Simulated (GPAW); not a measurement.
MgTe, 4 atoms in the cell. Symmetry: P6_3mc, No. 186, hexagonal system. The conventional cell has a = 4.520 Å, b = 4.520 Å, c = 7.330 Å, α = 90.00°, β = 90.00°, γ = 120.00°. Te (site symmetry 3m) is surrounded by 4 Mg at 2.74 to 2.82 Å. Mg (site symmetry 3m) is surrounded by 4 Te at 2.74 to 2.82 Å. 

```yaml
Program: GPAW 26.7.0
Task: single point
Functional: PBE
Potentials_or_basis: GPAW PAW data sets (gpaw-data 1.2.1)
Cutoff: 800 eV
Basis: pw
k_mesh: 7 × 7 × 4
Occupations: fermi-dirac, width 0.05 eV
Spin: no spin polarisation
Maxiter: 150
```

Potentials or basis: GPAW PAW data sets (gpaw-data 1.2.1), pw.

Command:

```bash
$ OMP_NUM_THREADS=1 python run.py
```

Hardware: 1 thread of Arm Neoverse V2 (shared host).

Task: Estimate the wall time of this run.

Result: Run time: 80 s on 1 thread of Arm Neoverse V2, on a shared host, peak memory 0.32 GiB. Counts: scf iterations 10, plane waves 6696, bands 28, k points 28.
